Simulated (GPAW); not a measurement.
TiB2:

```
Ti B
1.0
     3.02920    0.00000    0.00000
    -1.51460    2.62336    0.00000
     0.00000    0.00000    3.22840
Ti B
1 2
Cartesian
  0.0000 0.0000 0.0000
  1.5146 0.8745 1.6142
  0.0000 1.7489 1.6142
```

```yaml
Program: GPAW 26.7.0
Task: relaxation of cell and atoms
Functional: PBEsol
Dispersion: D3
Potentials_or_basis: PAW data sets generated in the run's folder for this functional
Cutoff: 800 eV
Basis: pw
k_mesh: 7 × 7 × 6
Occupations: fermi-dirac, width 0.05 eV
Spin: no spin polarisation
```

At the start: pressure -9.5 GPa; volume 8.55 Å³/atom.

Question: How do energy, volume and symmetry change on relaxing?

Answer: Over 6 steps the energy falls by 9.5 meV/atom and the volume is 8.24 Å³/atom (-3.6 %); space group P6/mmm (No. 191, to 0.05 Å).

The path:
| step | energy change (eV) | largest force (eV/Å) | pressure (GPa) | volume (Å³) |
| --- | --- | --- | --- | --- |
| 1 | 0.0000 | 0.0000 | -9.49 | 25.66 |
| 2 | -0.0097 | 0.0000 | -7.72 | 25.47 |
| 3 | -0.0271 | 0.0000 | 0.58 | 24.68 |
| 4 | -0.0275 | 0.0000 | 0.28 | 24.70 |
| 5 | -0.0285 | 0.0000 | -0.37 | 24.74 |
| 6 | -0.0285 | 0.0000 | -0.19 | 24.72 |

Final structure:
```xyz
3
Lattice="3.0044 0.0000 0.0000 -1.5022 2.6019 0.0000 0.0000 0.0000 3.1628" Properties=species:S:1:pos:R:3 pbc="T T T"
Ti    0.0000    0.0000    0.0000
B     1.5022    0.8673    1.5814
B     0.0000    1.7346    1.5814
```

Caveat: the real-space grid changes only in steps as the cell moves; pairwise dispersion overbinds metals, which lowers pressure and volume.

Time and hardware: the PBEsol+D3 cell relaxation behind this (3 atoms in its input) needed 47 s (wall time) on one thread of Intel Xeon 6975P-C (Granite Rapids). The host was shared, so the time is rough.
